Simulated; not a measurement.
**Kick test of a cell of V2N**

It was relaxed at this level from a Materials Project cell.

Level of theory: DFT PBE, scalar-relativistic, plane waves, PAW. Settings: cutoff 420 eV, Γ-centred mesh 12×12×8 on the computed 9-atom cell, Gaussian smearing of 0.10 eV; no spin polarisation.

The cell below (9 atoms, space group P-31m (No. 162)) is relaxed within its symmetry.

```
CELL_PARAMETERS angstrom
4.90081 0.00000 0.00000
-2.45041 4.24423 0.00000
0.00000 0.00000 4.53635
ATOMIC_POSITIONS crystal
V 0.66438 0.00000 0.75299
V 0.66438 0.66438 0.24701
V 0.00000 0.33562 0.24701
V 0.00000 0.66438 0.75299
V 0.33562 0.33562 0.75299
V 0.33562 0.00000 0.24701
N 0.00000 0.00000 0.00000
N 0.33333 0.66667 0.50000
N 0.66667 0.33333 0.50000
```

For the test it was strained at random (σ = 1.5 % a component), the atoms were moved at random (σ = 0.10 Å), and all was relaxed again on a coarse 6×6×6 mesh (in the run’s order of axes) with 0.20 eV smearing, with no symmetry imposed.

Trial moments died out on the coarse mesh, so the last step has no spin; another magnetic start might hold.

Task: Does it come back?

Result: It returns, within 1 meV/atom of the unmoved cell on that mesh and with the same symmetry when read at 0.1 Å. No instability shows in this cell; modes of other wave vectors, which need another repeat, aren't tested.

Wall time of the runs with 9 atoms in the input, where recorded: PBE single point (2 runs), 16 to 56 s each; PBE cell relaxation (2 runs), 6.5 to 6.7 min each. They ran on one thread of Intel Xeon at 2.7 GHz. This isn't a like-for-like benchmark. The hosts were shared, so the times are rough. The program was a development build.
